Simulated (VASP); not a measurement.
# GaAs (Pmm2) in VASP: a series of runs

One crystal, GaAs, is run at these levels: PBEsol; tasks: single point.

Everything below comes from runs of VASP 6.6.1. Logs are shortened: lines on timing, memory, paths and dates and some standing lists are left out, and cuts for length are marked.

## 1. The structure

The structure is orthorhombic, space group Pmm2 (No. 25). Conventional cell: a = 2.675 Å, b = 5.269 Å, c = 2.822 Å, α = 90.00°, β = 90.00°, γ = 90.00°. As (site symmetry mm2) has 4 As at 2.68 to 2.82 Å and 2 Ga at 2.82 Å as nearest neighbours. Ga (site symmetry mm2) has 4 Ga at 2.68 to 2.82 Å and 2 As at 2.82 Å as nearest neighbours.

Measurements of this composition are mostly on another form, of space group No. 216.

## 2. Single point, PBEsol

The input, INCAR:

```
SYSTEM = GaAs
PREC = Accurate ; ENCUT = 800
EDIFF = 1E-5 ; ISMEAR = 0
SIGMA = 0.05 ; LREAL = .FALSE.
LASPH = .TRUE. ; NELM = 100
ALGO = Normal ; ISIF = 2
LWAVE = .FALSE. ; LCHARG = .FALSE.
GGA = PS ; NBANDS = 16
ADDGRID = .FALSE.
```

The input, KPOINTS:

```
Automatic mesh
0
G
  6 3 6
  0 0 0
```

The input, POSCAR:

```
GaAs
1.0
    2.6750630000      0.0000000000      0.0000000000
    0.0000000000      5.2694780000      0.0000000000
    0.0000000000      0.0000000000      2.8221000000
As Ga
1 1
Direct
    0.0141310000      0.0026390000     -0.0361220000
   -0.0024510000      0.4976780000      0.6388620000
```

Potentials or basis: VASP PAW PBE potentials, release 64 (As, Ga_h).

On the command line:

```console
$ cat potpaw_PBE.64/As/POTCAR potpaw_PBE.64/Ga_h/POTCAR > POTCAR
$ mpirun -np 1 vasp_std > vasp.out
```

OUTCAR:

```text
SYSTEM = GaAs
   PREC = Accurate
   ENCUT = 800
   EDIFF = 1E-5
   ISMEAR = 0
   LREAL = .FALSE.
   LASPH = .TRUE.
   NELM = 100
   ISIF = 2
   GGA = PS

 Found     56 irreducible k-points:

 Following reciprocal coordinates:
            Coordinates               Weight
  0.000000  0.000000  0.000000      1.000000
  0.166667  0.000000  0.000000      2.000000
  0.333333  0.000000  0.000000      2.000000
  0.500000  0.000000  0.000000      1.000000
  0.000000  0.333333  0.000000      2.000000
  0.166667  0.333333  0.000000      2.000000
   k-points           NKPTS =     56   k-points in BZ     NKDIM =     56   number of bands    NBANDS=     16
   number of dos      NEDOS =    301   number of ions     NIONS =      2
   total plane-waves  NPLWV =  39200
   dimension x,y,z NGX =    28 NGY =   50 NGZ =   28
   dimension x,y,z NGXF=    56 NGYF=  100 NGZF=   56
   ions per type =               1   1
   NGX,Y,Z   is equivalent  to a cutoff of  17.40, 15.77, 16.49 a.u.
   NGXF,Y,Z  is equivalent  to a cutoff of  34.80, 31.55, 32.99 a.u.
 SYSTEM =  GaAs
   PREC   = accura    normal or accurate (medium, high low for compatibility)
   ISTART =      0    job   : 0-new  1-cont  2-samecut
   ICHARG =      2    charge: 1-file 2-atom 10-const
   ISPIN  =      1    spin polarized calculation?
   LNONCOLLINEAR =      F non collinear calculations
   LSORBIT =      F    spin-orbit coupling
   LASPH  =      T    aspherical Exc in radial PAW
   ENCUT  =  800.0 eV  58.80 Ry    7.67 a.u.   6.17 12.15  6.51*2*pi/ulx,y,z
   NELM   =    100;   NELMIN=  2; NELMDL= -5     # of ELM steps
   EDIFF  = 0.1E-04   stopping-criterion for ELM
   LREAL  =      F    real-space projection
   EDIFFG = 0.1E-03   stopping-criterion for IOM
   NSW    =      0    number of steps for IOM
   IBRION =     -1    ionic relax: 0-MD 1-quasi-New 2-CG
   NFREE  =      0    steps in history (QN), initial steepest desc. (CG)
   ISIF   =      2    stress and relaxation
   ISYM   =      2    0-nonsym 1-usesym 2-fastsym
   POTIM  = 0.5000    time-step for ionic-motion
   TEBEG  =    0.0;   TEEND  =   0.0 temperature during run
   PSTRESS=    0.0 pullay stress
   NELECT =      18.0000    total number of electrons
   NUPDOWN=      -1.0000    fix difference up-down
   EMIN   =  10.00;   EMAX   =-10.00  energy-range for DOS
   EFERMI =   0.00;   METHOD = LEGACY
   ISMEAR =     0;   SIGMA  =   0.05  broadening in eV -4-tet -1-fermi 0-gaus
   EFERMI_NEDOS =   21; number of points for ismear=-14 and -15
   IALGO  =     38    algorithm
   IMIX   =      4    mixing-type and parameters
     AMIX     =   0.40;   BMIX     =  1.00
     AMIX_MAG =   1.60;   BMIX_MAG =  1.00
  volume/ion in A,a.u.               =      19.89       134.23
  Fermi-wavevector in a.u.,A,eV,Ry     =   1.256824  2.375052 21.491839  1.579606
  Thomas-Fermi vector in A             =   2.390513
   LORBIT       =      0    0 simple, 1 ext, 2 COOP (PROOUT), +10 PAW based schemes
   GGA     = PS    functional components
   LHFCALC =     F    Hartree Fock is set to
   AEXX    =    0.0000 exact exchange contribution
   IVDW    =     0    specifies the selected vdW correction
   LEPSILON=     F    determine dielectric tensor
   LRPA    =     F    only Hartree local field effects (RPA)
 non-spin polarized calculation
 Gauss-broadening in eV      SIGMA  =   0.05
  energy-cutoff  :      800.00
  volume of cell :       39.78
 maximum number of plane-waves:      2068
 NGX is ok and might be reduce to    28
   NGX = 13   NGY = 25   NGZ = 13

 number of electron      18.0000000 magnetization

 Free energy of the ion-electron system (eV)
  ---------------------------------------------------
  ext. energy  EPLUGINS =         0.00000000
  ---------------------------------------------------
  free energy    TOTEN  =        -8.40880758 eV

  energy without entropy =       -8.40751868  energy(sigma->0) =       -8.40816313

 E-fermi :   6.1600     XC(G=0): -10.6473

 val. band max:        6.1559512899   @ k =   0.3333   0.0000   0.5000
 cond. band min:       6.1645767985   @ k =   0.5000   0.0000   0.5000
 fundamental gap:      0.0086255086
 Fermi energy:         6.1599675529

 k-point     1 :       0.0000    0.0000    0.0000
  band No.  band energies     occupation
      1      -9.0604      2.00000
      2      -8.9683      2.00000
      3      -8.7088      2.00000
      4      -8.6246      2.00000
      5      -8.5799      2.00000
      6      -7.7939      2.00000
[... 8 lines left out ...]
     15      17.6634      0.00000
     16      18.1402      0.00000

 k-point     2 :       0.1667    0.0000    0.0000
  band No.  band energies     occupation
      1      -8.9911      2.00000
      2      -8.9068      2.00000
      3      -8.7037      2.00000
      4      -8.6811      2.00000
      5      -8.6218      2.00000
      6      -7.2627      2.00000
[... 8 lines left out ...]
     15      17.5758      0.00000
     16      18.4041      0.00000

 k-point     3 :       0.3333    0.0000    0.0000
  band No.  band energies     occupation
      1      -8.9407      2.00000
      2      -8.7901      2.00000
      3      -8.7114      2.00000
      4      -8.7043      2.00000
      5      -8.6931      2.00000
      6      -5.7403      2.00000
[... 8 lines left out ...]
     15      19.1720      0.00000
     16      19.8065      0.00000

 k-point     4 :       0.5000    0.0000    0.0000
  band No.  band energies     occupation
      1      -8.9250      2.00000
      2      -8.8425      2.00000
      3      -8.7451      2.00000
      4      -8.6880      2.00000
      5      -8.6092      2.00000
      6      -4.2908      2.00000
[... 8 lines left out ...]
     15      19.9772      0.00000
     16      20.3697      0.00000

 k-point     5 :       0.0000    0.3333    0.0000
  band No.  band energies     occupation
      1      -9.0586      2.00000
      2      -8.9282      2.00000
      3      -8.7121      2.00000
      4      -8.6249      2.00000
      5      -8.5799      2.00000
      6      -7.6401      2.00000
[... 8 lines left out ...]
     15      16.9732      0.00000
     16      17.7781      0.00000

 k-point     6 :       0.1667    0.3333    0.0000
  band No.  band energies     occupation
      1      -8.9904      2.00000
      2      -8.8734      2.00000
      3      -8.7065      2.00000
      4      -8.6849      2.00000
      5      -8.6218      2.00000
      6      -7.1030      2.00000
[... 8 lines left out ...]
     15      18.3700      0.00000
     16      18.9023      0.00000

 [... further k-points ...]

------------------------ aborting loop because EDIFF is reached ----------------------------------------

  FORCE on cell =-STRESS in cart. coord.  units (eV):
  Direction    XX          YY          ZZ          XY          YZ          ZX
  --------------------------------------------------------------------------------------
  -------------------------------------------------------------------------------------
  Total       -0.6816139     -0.2823041     -1.3593451      0.0002251     -0.0314818      0.0003631
  in kB      -27.4520629    -11.3698252    -54.7477547      0.0090646     -1.2679311      0.0146227
  external PRESSURE =     -31.1898810 kB  Pullay stress =       0.0000000 kB

 VOLUME and BASIS-vectors are now :
 -----------------------------------------------------------------------------
  energy-cutoff  :      800.00
  volume of cell :       39.78
      direct lattice vectors                 reciprocal lattice vectors
     2.675063000  0.000000000  0.000000000     0.373822972  0.000000000  0.000000000
     0.000000000  5.269478000  0.000000000     0.000000000  0.189772118  0.000000000
     0.000000000  0.000000000  2.822100000     0.000000000  0.000000000  0.354346054

 POSITION                                       TOTAL-FORCE (eV/Angst)
 -----------------------------------------------------------------------------------
      0.03780      0.01391      2.72016        -0.016261     -0.063969     -0.075567
      2.66851      2.62250      1.80293         0.016261      0.063969      0.075567
 -----------------------------------------------------------------------------------
    total drift:                                0.000238     -0.001876      0.001271

  FREE ENERGIE OF THE ION-ELECTRON SYSTEM (eV)
  ---------------------------------------------------
  free  energy   TOTEN  =        -8.4088075781 eV

  energy  without entropy=       -8.4075186823  energy(sigma->0) =       -8.40816313
```

Wall time 18 s (1 thread of Intel Xeon 6975P-C (Granite Rapids), shared host); peak memory 0.23 GiB.

The run converged, but some of its settings lie outside the range that counts as converged, so its numbers aren't taken as properties of the crystal.

What came out:

```
Free energy            : -8.4088 eV
Pressure               : -3.1 GPa
Largest force          : 0.100 eV/Å
Band gap on the k mesh : none (metal or under the smearing width)
```

Caveat: the k mesh is coarse (spacing up to 0.40 Å⁻¹), so the values aren't converged; the PAW data sets were made with another functional, which shifts forces and pressure a little.

## 3. Single point, PBEsol

The input, INCAR:

```
SYSTEM = GaAs
PREC = Accurate ; ENCUT = 800
EDIFF = 1E-6 ; ISMEAR = 0
SIGMA = 0.05 ; LREAL = .FALSE.
LASPH = .TRUE. ; NELM = 100
ALGO = Normal ; ISIF = 2
LWAVE = .FALSE. ; LCHARG = .FALSE.
GGA = PS ; NBANDS = 16
ADDGRID = .TRUE.
```

KPOINTS is that of step 2.

The input, POSCAR:

```
GaAs
1.0
    2.6750630000      0.0000000000      0.0000000000
    0.0000000000      5.2694780000      0.0000000000
    0.0000000000      0.0000000000      2.8221000000
As Ga
1 1
Direct
    0.0000000000      0.0000000000      0.0006130000
    0.0000000000      0.5000000000      0.6493870000
```

Potentials or basis: VASP PAW PBE potentials, release 64 (As, Ga_h).

On the command line:

```console
$ cat potpaw_PBE.64/As/POTCAR potpaw_PBE.64/Ga_h/POTCAR > POTCAR
$ mpirun -np 1 vasp_std > vasp.out
```

Wall time 16 s (1 thread of Intel Xeon 6975P-C (Granite Rapids), shared host); peak memory 0.32 GiB.

These settings aren't checked as converged: the numbers below hold their error.

What came out:

| Quantity | Value |
| --- | --- |
| Free energy | -8.4039 eV |
| Pressure | -3.3 GPa |
| Largest force | 0.090 eV/Å |
| Band gap on the k mesh | none (metal or under the smearing width) |

Caveat: the k mesh is coarse (spacing up to 0.40 Å⁻¹), so the values aren't converged; the PAW data sets were made with another functional, which shifts forces and pressure a little.

## 4. Single point, PBEsol

INCAR is that of step 3.

KPOINTS is that of step 3.

The input, POSCAR:

```
GaAs
1.0
    2.6750630000      0.0000000000      0.0000000000
    0.0000000000      5.2694780000      0.0000000000
    0.0000000000      0.0000000000      2.8221000000
As Ga
1 1
Direct
    0.0141310000      0.0026390000     -0.0361220000
   -0.0024510000      0.4976780000      0.6388620000
```

On the command line:

```console
$ cat potpaw_PBE.64/As/POTCAR potpaw_PBE.64/Ga_h/POTCAR > POTCAR
$ mpirun -np 1 vasp_std > vasp.out
```

Run time: 24 s. Hardware: 1 thread of Intel Xeon 6975P-C (Granite Rapids), shared host; peak memory 0.35 GiB.

These settings aren't checked as converged: the numbers below hold their error.

What came out:

* Free energy: -8.4088 eV
* Pressure: -3.2 GPa
* Largest force: 0.101 eV/Å
* Band gap on the k mesh: none (metal or under the smearing width)

Caveat: the k mesh is coarse (spacing up to 0.40 Å⁻¹), so the values aren't converged; the PAW data sets were made with another functional, which shifts forces and pressure a little.

## 5. For comparison

An earlier run on the cell as given: functional PBE; potentials or basis VASP PAW PBE potentials, release 64 (As, Ga_d); cutoff 520 eV; k mesh 10 × 5 × 9; occupations fermi-dirac, width 0.05 eV; no spin polarisation.

- Pressure: 0.1 GPa
- Largest force: 0.059 eV/Å
- Band gap on the k mesh: none (metal or under the smearing width)
